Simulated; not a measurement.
## La and Y sharing the La sites of LaNi4B

Computed with a plane-wave PAW code (scalar-relativistic, PAW set soft_2): PBEsol, no spin polarisation, 420 eV cutoff, k-mesh 3×3×3.

End member LaNi4B, relaxed:

```
CELL_PARAMETERS angstrom
2.51493 -4.35599 -6.90849
-5.02987 0.00000 -6.90849
2.51493 4.35599 -6.90849
ATOMIC_POSITIONS crystal
La 0.83333 0.83333 0.83333
La 0.50000 0.50000 0.50000
La 0.16667 0.16667 0.16667
La 0.33333 0.33333 0.33333
La 0.00000 0.00000 0.00000
La 0.66667 0.66667 0.66667
Ni 0.73565 0.23565 0.73565
Ni 0.40232 0.90232 0.40232
Ni 0.06899 0.56899 0.06899
Ni 0.40232 0.40232 0.90232
Ni 0.06899 0.06899 0.56899
Ni 0.73565 0.73565 0.23565
Ni 0.56899 0.06899 0.06899
Ni 0.23565 0.73565 0.73565
Ni 0.90232 0.40232 0.40232
Ni 0.43101 0.93101 0.93101
Ni 0.09768 0.59768 0.59768
Ni 0.76435 0.26435 0.26435
Ni 0.26435 0.26435 0.76435
Ni 0.93101 0.93101 0.43101
Ni 0.59768 0.59768 0.09768
Ni 0.59768 0.09768 0.59768
Ni 0.26435 0.76435 0.26435
Ni 0.93101 0.43101 0.93101
Ni 0.00000 0.33333 0.66667
Ni 0.66667 0.00000 0.33333
Ni 0.33333 0.66667 0.00000
Ni 0.33333 0.00000 0.66667
Ni 0.00000 0.66667 0.33333
Ni 0.66667 0.33333 0.00000
B 0.16667 0.50000 0.83333
B 0.83333 0.16667 0.50000
B 0.50000 0.83333 0.16667
B 0.50000 0.16667 0.83333
B 0.16667 0.83333 0.50000
B 0.83333 0.50000 0.16667
```

The end members, relaxed in this structure: La: 12.61 Å³ an atom; Y: 11.97 Å³ an atom. The 6 La sites of a small cell are then shared in one or more ways (they are of 2 unlike kinds, so it matters which are taken), and cell and atoms relax.

Question: What does mixing cost, and does the volume follow the mean of the end members?

Answer: 

| sites taken | mixing energy (meV a mixed site) | volume (Å³ an atom) | volume over the mean of the ends (%) |
| --- | --- | --- | --- |
| 4 La, 2 Y | -66 | 12.39 | -0.1 |
| 2 La, 4 Y | 19 | 12.18 | 0.0 |
| 4 La, 2 Y | 19 | 12.39 | -0.1 |

Some mixed cells lie above the end members and some below.

One relaxed mixed cell (La2YNi12B3):

```
mixed
1.0
     2.4900   -4.3130   -6.9203
    -4.9805    0.0003   -6.9207
     2.4898    4.3133   -6.9205
Y La Ni B
2 4 24 6
Direct
  0.8331 0.8332 0.8334
  0.1662 0.1664 0.1666
  0.4997 0.4998 0.5000
  0.3328 0.3330 0.3331
  0.9996 0.0000 0.0000
  0.6666 0.6667 0.6668
  0.7367 0.2313 0.7370
  0.3998 0.9049 0.4001
  0.0692 0.5688 0.0694
  0.3997 0.3999 0.9050
  0.0691 0.0693 0.5688
  0.7368 0.7368 0.2313
  0.5686 0.0694 0.0695
  0.2310 0.7369 0.7370
  0.9048 0.3999 0.4001
  0.4308 0.9303 0.9305
  0.0946 0.5998 0.5999
  0.7682 0.2628 0.2629
  0.2627 0.2628 0.7686
  0.9302 0.9304 0.4311
  0.5997 0.5998 0.0949
  0.5996 0.0947 0.5999
  0.2626 0.7685 0.2629
  0.9301 0.4309 0.9304
  0.0001 0.3337 0.6658
  0.6657 0.9996 0.3342
  0.3338 0.6659 0.9999
  0.3336 0.9998 0.6661
  0.9996 0.6660 0.3339
  0.6652 0.3341 0.0001
  0.1624 0.4998 0.8372
  0.8367 0.1628 0.5000
  0.4997 0.8370 0.1628
  0.4998 0.1627 0.8371
  0.1627 0.8368 0.4999
  0.8369 0.4997 0.1628
```

Caveats: a metal with Cr, Mn, Fe, Co or Ni was run without spin, and may be magnetic; a small cell repeats its arrangement periodically, so this isn't a truly random crystal; the end members kept the symmetry of the structure while the mixed cells were free to distort, which can lower these; an end member made by putting another element on the site need not exist, and other phases weren't compared.

Wall times, where recorded: PBEsol single point (2 runs, 36 atoms), 12 to 14 s each; PBEsol cell relaxation (6 runs, 12 to 36 atoms), 26 s to 8.3 min each. They ran on 8 threads of Arm Neoverse V1. Launch command: `dft run input.yaml --threads 8 --pin off --max-ram 14336MiB --backend cpu --events-out ev --progress --plain --runs-dir out`. Each time covers all that its run computed. The hosts were shared, so the times are rough. The program was a development build.
